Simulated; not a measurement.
A 6-atom cell of CaBr2 started from a crystallographic database at its r2SCAN geometry, run in a PAW code at 4 levels of theory. (Simulation; spin polarisation is off.)

The LDA input:
```yaml
crystal:
  lattice:
    - [6.5949123669, 0.0, 0.0]
    - [0.0, 6.9296695337, 0.0]
    - [0.0, 0.0, 4.3391251427]
  atoms:
    - { symbol: Ca, position: [0.0, 0.0, 0.0] }
    - { symbol: Ca, position: [0.5, 0.5, 0.5] }
    - { symbol: Br, position: [0.2642385552, 0.337174975, 0.0] }
    - { symbol: Br, position: [0.7357614448, 0.662825025, 0.0] }
    - { symbol: Br, position: [0.7642385552, 0.162825025, 0.5] }
    - { symbol: Br, position: [0.2357614448, 0.837174975, 0.5] }
kpoints:
  mp_grid: { grid: [4, 4, 6] }
  band_path:
    path:
      - [0.0, 0.0, 0.0]
      - [0.5, 0.0, 0.0]
      - [0.5, 0.5, 0.0]
      - [0.0, 0.5, 0.0]
      - [0.0, 0.0, 0.5]
      - [0.5, 0.0, 0.5]
      - [0.5, 0.5, 0.5]
      - [0.0, 0.5, 0.5]
      - [0.260417, 0.0, 0.0]
    npoints: 1
hamiltonian:
  xc: lda
scf:
  occupations: { method: fixed }
  n_extra_bands: 5
output:
  forces: true
  stress: true
  eigenvalues: true
```

Main results, then, where recorded, the levels near the gap in eV from the Fermi energy (columns number the bands from 0), one row a point of the path (Γ, X, S, Y, Z, U, R, T, Γ–X (0.52)):
```
Crystal: 6 atoms, lattice volume = 198.300 Å³
Symmetry: 8 space group operations
Space group: Pnnm (ITA 58)
```
```
Basis set: ecut = 420 eV, 3871 PW (Γ)
k-points: 36 of 96
SCF 1 converged in 6 iterations: F = -14332.785375 eV  dr2 = 8.47e-8
Free energy (F): -14332.785375 eV
Fermi energy:    1.763035 eV
--- Forces (eV/Å), atoms counted from 1 ---
  atom   1  Ca      0.00000      0.00000      0.00000
  atom   2  Ca      0.00000      0.00000      0.00000
  atom   3  Br      0.08961      0.02356      0.00000
  atom   4  Br    -0.08961    -0.02356      0.00000
  atom   5  Br      0.08961    -0.02356      0.00000
  atom   6  Br    -0.08961      0.02356      0.00000
--- Stress (GPa, compression-positive) ---
       -2.383929       0.000000       0.000000
        0.000000      -2.356298       0.000000
        0.000000       0.000000      -2.572027
  P = ⅓ Tr σ = -2.4374 GPa (-24.374 kbar)
```
```tsv
band_19	band_20	band_21	band_22	band_23	band_24	band_25	band_26
-1.029	-0.311	-0.024	-0.019	0.000	4.362	4.390	4.901
-1.040	-0.620	-0.620	-0.056	-0.056	4.828	4.828	5.616
-0.678	-0.610	-0.610	-0.501	-0.501	4.706	4.706	5.441
-1.110	-0.675	-0.675	-0.203	-0.203	4.792	4.792	5.580
-1.076	-0.857	-0.857	-0.476	-0.476	5.379	5.379	5.513
-1.283	-0.786	-0.786	-0.211	-0.211	4.954	4.954	5.631
-1.069	-0.317	-0.317	-0.312	-0.312	5.226	5.226	5.239
-1.186	-0.559	-0.559	-0.381	-0.381	4.611	4.611	5.657
-0.859	-0.500	-0.407	-0.077	-0.002	4.570	4.790	5.140
```

LDA gives a direct gap of 4.36 eV at Γ.

HSE06. Against the first input these blocks differ (the band path and keys that only write files left aside):
```yaml
kpoints:
  mp_grid: { grid: [2, 2, 4] }
hamiltonian:
  xc: hse06
```

```
Basis set: ecut = 420 eV, 3871 PW (Γ)
k-points: 12 of 16
SCF 1 stopped early in 2 iterations: F = -14778.704284 eV  dr2 = 1.72e-4
Exchange kernel: α = 0.2500, screened, ω = 0.2079 Å⁻¹, Wigner–Seitz truncation, v(0) = 1020.0444 eV·Å³, q-mesh 2×2×4
SCF 2 stopped early in 6 iterations: F = -14788.420471 eV  dr2 = 5.89e-7
hybrid outer 1: dexx = +1.904e-2 eV, tail = 4.63e-5 eV
SCF 3 converged in 4 iterations: F = -14788.421478 eV  dr2 = 1.78e-9
hybrid outer 2: dexx = +9.185e-7 eV, tail = 1.83e-8 eV, Δε = 1.22e-3 eV, ΔF = 4.07e-4 eV/Å
Free energy (F): -14788.421479 eV
Fermi energy:    1.213717 eV
--- Forces (eV/Å), atoms counted from 1 ---
  atom   1  Ca      0.00000      0.00000      0.00000
  atom   2  Ca      0.00000      0.00000      0.00000
  atom   3  Br      0.02074      0.01688      0.00000
  atom   4  Br    -0.02074    -0.01688      0.00000
  atom   5  Br      0.02074    -0.01688      0.00000
  atom   6  Br    -0.02074      0.01688      0.00000
--- Stress (GPa, compression-positive) ---
        0.320004       0.000000       0.000000
        0.000000       0.370137       0.000000
        0.000000       0.000000       0.402334
  P = ⅓ Tr σ = 0.3642 GPa (3.642 kbar)
```
```tsv
band_19	band_20	band_21	band_22	band_23	band_24	band_25	band_26
-1.045	-0.326	-0.032	-0.022	0.000	5.937	5.995	6.610
-1.051	-0.639	-0.639	-0.066	-0.066	6.507	6.507	7.317
-0.715	-0.624	-0.624	-0.512	-0.512	6.384	6.384	7.259
-1.144	-0.693	-0.693	-0.210	-0.210	6.459	6.459	7.270
-1.098	-0.883	-0.883	-0.497	-0.497	7.132	7.132	7.256
-1.336	-0.801	-0.801	-0.235	-0.235	6.655	6.655	7.442
-1.087	-0.342	-0.342	-0.333	-0.333	6.952	6.952	6.972
-1.182	-0.595	-0.595	-0.385	-0.385	6.246	6.246	7.403
-0.883	-0.486	-0.423	-0.082	-0.013	6.198	6.416	6.799
```

With HSE06 the gap is 5.94 eV and direct, at Γ. The mean stress, +0.4 GPa, is small, and the program warns that its thresholds are loose for a hybrid's stress.

PBE0. Against the first input these blocks differ (the band path and keys that only write files left aside):
```yaml
kpoints:
  mp_grid: { grid: [2, 2, 4] }
hamiltonian:
  xc: pbe0
```

```
Basis set: ecut = 420 eV, 3871 PW (Γ)
k-points: 12 of 16
SCF 1 stopped early in 2 iterations: F = -14778.704976 eV  dr2 = 1.61e-4
Exchange kernel: α = 0.2500, full range, Wigner–Seitz truncation, v(0) = 7348.2667 eV·Å³, q-mesh 2×2×4
SCF 2 stopped early in 6 iterations: F = -14788.543511 eV  dr2 = 1.42e-6
hybrid outer 1: dexx = +2.589e-2 eV, tail = 7.24e-5 eV
SCF 3 converged in 6 iterations: F = -14788.544865 eV  dr2 = 2.81e-10
hybrid outer 2: dexx = +3.146e-6 eV, tail = 3.69e-8 eV, Δε = 2.12e-3 eV, ΔF = 3.37e-4 eV/Å
Free energy (F): -14788.544865 eV
Fermi energy:    0.833061 eV
--- Forces (eV/Å), atoms counted from 1 ---
  atom   1  Ca      0.00000      0.00000      0.00000
  atom   2  Ca      0.00000      0.00000      0.00000
  atom   3  Br      0.02107      0.01679      0.00000
  atom   4  Br    -0.02107    -0.01679      0.00000
  atom   5  Br      0.02107    -0.01679      0.00000
  atom   6  Br    -0.02107      0.01679      0.00000
--- Stress (GPa, compression-positive) ---
        0.282813       0.000000       0.000000
        0.000000       0.328391       0.000000
        0.000000       0.000000       0.363529
  P = ⅓ Tr σ = 0.3249 GPa (3.249 kbar)
```
```tsv
band_19	band_20	band_21	band_22	band_23	band_24	band_25	band_26
-1.060	-0.325	-0.040	-0.023	0.000	6.641	6.734	7.362
-1.064	-0.645	-0.645	-0.074	-0.074	7.252	7.252	8.054
-0.723	-0.631	-0.631	-0.529	-0.529	7.132	7.132	8.017
-1.161	-0.701	-0.701	-0.219	-0.219	7.204	7.204	8.005
-1.111	-0.905	-0.905	-0.513	-0.513	7.885	7.885	8.011
-1.356	-0.820	-0.820	-0.244	-0.244	7.402	7.402	8.201
-1.099	-0.355	-0.355	-0.342	-0.342	7.702	7.702	7.724
-1.198	-0.608	-0.608	-0.399	-0.399	6.985	6.985	8.158
-0.896	-0.493	-0.424	-0.086	-0.019	6.940	7.138	7.540
```

PBE0 gives a direct gap of 6.64 eV at Γ. The mean stress, +0.3 GPa, is small, and the program warns that its thresholds are loose for a hybrid's stress.

r2SCAN0. Against the first input these blocks differ (the band path and keys that only write files left aside):
```yaml
kpoints:
  mp_grid: { grid: [2, 2, 4] }
hamiltonian:
  xc: r2scan0
```

```
Basis set: ecut = 500 eV, 5015 PW (Γ)
k-points: 12 of 16
SCF 1 stopped early in 2 iterations: F = -14828.590094 eV  dr2 = 1.78e-3
Exchange kernel: α = 0.2500, full range, Wigner–Seitz truncation, v(0) = 7348.2667 eV·Å³, q-mesh 2×2×4
SCF 2 stopped early in 6 iterations: F = -14826.366901 eV  dr2 = 2.04e-7
hybrid outer 1: dexx = +1.272e-2 eV, tail = 5.74e-5 eV
SCF 3 converged in 5 iterations: F = -14826.368219 eV  dr2 = 2.35e-9
hybrid outer 2: dexx = +1.537e-6 eV, tail = 3.42e-8 eV, Δε = 1.71e-3 eV, ΔF = 2.66e-4 eV/Å
Free energy (F): -14826.368220 eV
Fermi energy:    0.590821 eV
--- Forces (eV/Å), atoms counted from 1 ---
  atom   1  Ca      0.00000      0.00000      0.00000
  atom   2  Ca      0.00000      0.00000      0.00000
  atom   3  Br      0.01296      0.00773      0.00000
  atom   4  Br    -0.01296    -0.00773      0.00000
  atom   5  Br      0.01296    -0.00773      0.00000
  atom   6  Br    -0.01296      0.00773      0.00000
--- Stress (GPa, compression-positive) ---
       -0.121704       0.000000       0.000000
        0.000000      -0.092628       0.000000
        0.000000       0.000000      -0.053459
  P = ⅓ Tr σ = -0.0893 GPa (-0.893 kbar)
```
```tsv
band_19	band_20	band_21	band_22	band_23	band_24	band_25	band_26
-1.060	-0.329	-0.033	-0.023	0.000	7.042	7.072	7.741
-1.068	-0.649	-0.649	-0.071	-0.071	7.613	7.613	8.445
-0.730	-0.638	-0.638	-0.527	-0.527	7.498	7.498	8.421
-1.166	-0.705	-0.705	-0.215	-0.215	7.554	7.554	8.402
-1.118	-0.913	-0.913	-0.512	-0.512	8.260	8.260	8.392
-1.373	-0.820	-0.820	-0.245	-0.245	7.774	7.774	8.600
-1.105	-0.354	-0.354	-0.343	-0.343	8.074	8.074	8.093
-1.200	-0.616	-0.616	-0.393	-0.393	7.335	7.335	8.544
-0.899	-0.491	-0.427	-0.085	-0.014	7.285	7.509	7.955
```

With r2SCAN0 the gap is 7.04 eV and direct, at Γ. The mean stress, -0.1 GPa, is small, and the program warns that its thresholds are loose for a hybrid's stress.

Small level splittings and stresses of the hybrids carry the error of their coarser meshes.

Totals of different functionals can't be compared.

Spin-orbit coupling is left out.

The meshes of the hybrids are coarse, so their gaps aren't converged to the digits shown.

Wall-clock times with 6 atoms in the input: LDA single point, 4.8 s on 2 threads; PBE band structure, 9.1 s on 2 threads; PBE relaxation, 16 s on 2 threads; r2SCAN relaxation, 41 s on 2 threads; PBE0 single point, 54 s on one NVIDIA H100 GPU, with 2 threads; HSE06 single point, 66 s on one NVIDIA H100 GPU, with 2 threads; r2SCAN0 single point, 2.2 min on one NVIDIA H100 GPU, with 2 threads. They ran on 2 threads of AMD EPYC 7R13 (Zen 3), plus one NVIDIA H100 GPU for 3 of the runs. Each time covers all that its run computed. The hosts were shared, so the times are rough. The program was a development build.
